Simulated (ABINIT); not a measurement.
# MoN2 (C2/m) in ABINIT: reference runs, part 2 of 3

ABINIT 10.8.3 (patched build).

### 3 Single point, PBE

Input file run.py:

```python
import json, os
import numpy as np
from ase.units import GPa
from ase.calculators.abinit import Abinit, AbinitProfile
from ase import Atoms

atoms = Atoms(['Mo', 'Mo', 'N', 'N', 'N', 'N'],
              cell=[[5.364707, -1.869004, 0.0], [5.364707, 1.869004, 0.0], [-1.585762, 0.0, 3.873205]],
              scaled_positions=[[0.616846, 0.616846, 0.307843], [0.383154, 0.383154, 0.692157], [0.584995, 0.584995, 0.844912], [0.415005, 0.415005, 0.155088], [0.833405, 0.833405, 0.55653], [0.166595, 0.166595, 0.44347]],
              pbc=True)

profile = AbinitProfile(command='mpirun --bind-to none -np 4 abinit', pp_paths=[os.path.abspath('pseudos')])
params = dict(
    pps='pawxml', xc='PBE',
    chksymtnons=0,
    tolsym=1e-06,
    ecut=707.496,
    pawecutdg=1306.1465,
    pawxcdev=0,
    kptopt=1,
    ngkpt=[8, 8, 7],
    nshiftk=1,
    shiftk=[0.0, 0.0, 0.0],
    ixc=11,
    nband=29,
    occopt=3,
    tsmear=0.05,
    nstep=100,
    tolvrs=1e-09,
    prtwf=0,
    prtden=0,
)

atoms.calc = Abinit(profile=profile, directory='run', **params)
energy = atoms.get_potential_energy()
forces = atoms.get_forces()
stress = atoms.get_stress()
print(f'energy {energy:.6f} eV')
print('forces (eV/A)')
print(np.round(forces, 5))
print('stress (GPa, Voigt, tension positive)', np.round(stress / GPa, 4))
json.dump(dict(energy=energy, forces=forces.tolist(), stress=stress.tolist(), cell=atoms.cell.tolist(), frac=atoms.get_scaled_positions(wrap=False).tolist()), open('results.json', 'w'))
```

Potentials or basis: JTH PAW PBE v2.0.

Run with:

```console
$ python run.py
```

The program printed:

```text
energy -4837.892701 eV
forces (eV/A)
[[ 0.10929  0.      -0.10171]
 [-0.10929 -0.       0.10171]
 [-0.2775   0.       0.19187]
 [ 0.2775  -0.      -0.19187]
 [-0.10531  0.       0.23536]
 [ 0.10531 -0.      -0.23536]]
stress (GPa, Voigt, tension positive) [3.3547 3.4005 3.8204 0.     0.1753 0.    ]
```

abinit.in:

```text
chksymtnons 0
ecut 707.496 eV
ixc 11
kptopt 1
natom 6
nband 29
ngkpt
8 8 7
nshiftk 1
nsppol 1
nstep 100
occopt 3
pawecutdg 1306.1465 eV
pawxcdev 0
prtden 0
prtwf 0
shiftk
0.0 0.0 0.0
tolsym 1e-06
tolvrs 1e-09
tsmear 0.05 eV
#Definition of the unit cell
acell
1.00000000000000 1.00000000000000 1.00000000000000 Angstrom
rprim
5.36470700000000 -1.86900400000000 0.00000000000000
5.36470700000000 1.86900400000000 0.00000000000000
-1.58576200000000 0.00000000000000 3.87320500000000
chkprim 0 # Allow non-primitive cells
#Definition of the atom types
ntypat 2
znucl 7 42
#Enumerate different atomic species
typat
 2 2 1 1 1 1
pseudos "./pseudos/N.GGA_PBE-JTH.xml,
./pseudos/Mo.GGA_PBE-JTH.xml"
#Definition of the atoms
xcart
11.58445650058552 -0.00000000000000 2.25319424762181
5.69454156937557 0.00000000000000 5.06610243160041
9.32924566937754 0.00000000000000 6.18416159583500
7.94975240058355 0.00000000000000 1.13513508338722
15.23010248348118 0.00000000000000 4.07340818088754
2.04889558647990 0.00000000000000 3.24588849833468
chkexit 1 # abinit.exit file in the running directory terminates after the current SCF
```

abinit.abo:

```text
.Version 10.8.3 of ABINIT
 Symmetries : space group C2/m (# 12); Bravais mC (1-face-center monocl.)
================================================================================
 Values of the parameters that define the memory need of the present run
     intxc =       0    ionmov =       0      iscf =      17    lmnmax =      18
     lnmax =       6     mgfft =      50  mpssoang =       3    mqgrid =    3001
     natom =       6  nloc_mem =       2    nspden =       1   nspinor =       1
    nsppol =       1      nsym =       4    n1xccc =       1    ntypat =       2
    occopt =       3   xclevel =       2
       mpw =        3342          nfft =      100000          nkpt =         129
Pmy_natom=         2
 PAW method is used; the additional fine FFT grid is defined by:
   mgfftf=        72    nfftf =    259200
================================================================================
================================================================================

--------------------------------------------------------------------------------
------------- Echo of variables that govern the present computation ------------
--------------------------------------------------------------------------------
 -outvars: echo values of preprocessed input variables --------
            acell      1.8897261259E+00  1.8897261259E+00  1.8897261259E+00 Bohr
              amu      1.40067400E+01  9.59400000E+01
          chkexit           1
          chkprim           0
      chksymtnons           0
             ecut      2.59999984E+01 Hartree
                       outvar_i_n : Printing only first  50 k-points.
              ixc          11
                       outvar_i_n : Printing only first  50 k-points.
         kptrlatt        8    0    0      0    8    0      0    0    7
          kptrlen      5.53628979E+01
            natom           6
            nband          29
            ngfft          50      50      40
          ngfftdg          72      72      50
             nkpt         129
            nstep         100
             nsym           4
           ntypat           2
                       prtocc : prtvol=0, do not print more k-points.
           occopt           3
        pawecutdg      4.79999985E+01 Hartree
         pawxcdev           0
           prtden           0
            prtwf           0
            rprim      5.3647070000E+00 -1.8690040000E+00  0.0000000000E+00
                       5.3647070000E+00  1.8690040000E+00  0.0000000000E+00
                      -1.5857620000E+00  0.0000000000E+00  3.8732050000E+00
          spgroup          12
           tolsym      1.00000000E-06
           tolvrs      1.00000000E-09
           tsmear      1.83746611E-03 Hartree
            typat      2  2  1  1  1  1
           useylm           1
                       outvars : Printing only first  50 k-points.
[... 204 lines left out ...]
 kpt#   1, nband= 29, wtk=  0.00223, kpt=  0.0000  0.0000  0.0000 (reduced coord)
  -2.04473   -2.04250   -1.10763   -1.09232   -1.09035   -1.08826   -1.08772   -1.08570
  -0.31888   -0.27877   -0.26186   -0.24829    0.01998    0.05018    0.07063    0.08485
   0.10191    0.11257    0.13776    0.15705    0.17292    0.17632    0.20658    0.20730
   0.23435    0.29122    0.30063    0.32246    0.37547
      occupation numbers for kpt#   1
   2.00000    2.00000    2.00000    2.00000    2.00000    2.00000    2.00000    2.00000
   2.00000    2.00000    2.00000    2.00000    2.00000    2.00000    2.00000    2.00000
   2.00000    2.00000    2.00000    2.00000    2.00000    2.00000    2.00000    2.00000
   0.55336    0.00000    0.00000    0.00000    0.00000
 prteigrs : prtvol=0 or 1, do not print more k-points.

--- !EnergyTerms
iteration_state     : {dtset: 1, }
comment             : Components of total free energy in Hartree
kinetic             :  4.22132990511081E+01
hartree             :  4.64286726799515E+01
xc                  : -1.83272468189581E+01
Ewald energy        : -1.26196104494033E+02
psp_core            :  6.20779209563416E+00
local_psp           : -1.49974138806060E+02
PAW spherical_terms :  2.18588478637564E+01
internal            : -1.77788878428602E+02
'-kT*entropy'       : -3.99075892556089E-04
total_energy        : -1.77789277504494E+02
total_energy_eV     : -4.83789270056870E+03
...

--- !EnergyTermsDC
iteration_state     : {dtset: 1, }
comment             : '"Double-counting" decomposition of free energy'
band_energy         : -2.07293835892155E+01
Ewald energy        : -1.26196104494033E+02
psp_core            :  6.20779209563416E+00
xc_dc               : -4.22130580608056E+01
PAW spherical_terms :  5.14187259734975E+00
internal            : -1.77788881451071E+02
'-kT*entropy'       : -3.99075892556089E-04
total_energy_dc     : -1.77789280526963E+02
total_energy_dc_eV  : -4.83789278281426E+03
...

--- !EnergyTermsWithPAWCore
iteration_state     : {dtset: 1, }
comment             : 'Components of total free energy, including PAW core contributions'
Total energy        : -8.31706336469868E+03
Total energy DC     : -8.31706336772115E+03
Total energy (eV)   : -2.26318823649114E+05
Total energy DC (eV): -2.26318823731360E+05
...

 Cartesian components of stress tensor (hartree/bohr^3)
  sigma(1 1)=  1.14023445E-04  sigma(3 2)=  0.00000000E+00
  sigma(2 2)=  1.15580787E-04  sigma(3 1)=  5.95914559E-06
  sigma(3 3)=  1.29853347E-04  sigma(2 1)=  0.00000000E+00

-Cartesian components of stress tensor (GPa)         [Pressure= -3.5252E+00 GPa]
- sigma(1 1)=  3.35468559E+00  sigma(3 2)=  0.00000000E+00
- sigma(2 2)=  3.40050417E+00  sigma(3 1)=  1.75324116E-01
- sigma(3 3)=  3.82041737E+00  sigma(2 1)=  0.00000000E+00

== END DATASET(S) ==============================================================
================================================================================

 -outvars: echo values of variables after computation  --------
            acell      1.8897261259E+00  1.8897261259E+00  1.8897261259E+00 Bohr
           etotal     -1.7778928053E+02
            fcart      2.1252688691E-03  6.6918809573E-19 -1.9779291008E-03
                      -2.1252688691E-03 -6.6918809573E-19  1.9779291008E-03
                      -5.3965343123E-03  7.7445047440E-19  3.7312195125E-03
                       5.3965343123E-03 -7.7445047440E-19 -3.7312195125E-03
                      -2.0479435378E-03  1.3297563538E-19  4.5769940626E-03
                       2.0479435378E-03 -1.3297563538E-19 -4.5769940626E-03
            rprim      5.3647070000E+00 -1.8690040000E+00  0.0000000000E+00
                       5.3647070000E+00  1.8690040000E+00  0.0000000000E+00
                      -1.5857620000E+00  0.0000000000E+00  3.8732050000E+00
           strten      1.1402344546E-04  1.1558078733E-04  1.2985334700E-04
                       0.0000000000E+00  5.9591455854E-06  0.0000000000E+00
           xangst      6.1302303766E+00 -4.2625822496E-17  1.1923390468E+00
                       3.0134216230E+00  1.4983683775E-17  2.6808659531E+00
                       4.9368241998E+00 -2.9726528217E-17  3.2725173828E+00
                       4.2068277999E+00  2.0843894963E-18  6.0068761702E-01
                       8.0594231485E+00  4.0704565689E-17  2.1555547786E+00
                       1.0842288511E+00  2.2276184867E-17  1.7176502213E+00
             xred      6.1684599998E-01  6.1684599998E-01  3.0784299999E-01
                       3.8315399999E-01  3.8315399999E-01  6.9215699997E-01
                       5.8499499998E-01  5.8499499998E-01  8.4491199997E-01
                       4.1500499998E-01  4.1500499998E-01  1.5508799999E-01
                       8.3340499997E-01  8.3340499997E-01  5.5652999998E-01
                       1.6659499999E-01  1.6659499999E-01  4.4346999998E-01
 Calculation completed.
```

It took 6 min on 4 threads of Arm Neoverse N1, shared host; peak memory 0.96 GiB.

Results:

- Free energy: -4837.8928 eV
- Pressure: -3.5 GPa
- Largest force: 0.337 eV/Å
- Band gap on the k mesh: none (metal or under the smearing width)
- Valence electrons inside the program's atomic spheres: Mo 11.28; N 2.54, 2.56

Forces on the atoms (eV/Å):
```
Mo   0.109  0.000 -0.102
Mo  -0.109  0.000  0.102
N   -0.278  0.000  0.192
N    0.278  0.000 -0.192
N   -0.105  0.000  0.235
N    0.105  0.000 -0.235
```

Stress tensor (GPa, compression positive):
```
-3.35  0.00 -0.18
 0.00 -3.40  0.00
-0.18  0.00 -3.82
```

(Continued in part 3 of 3.)
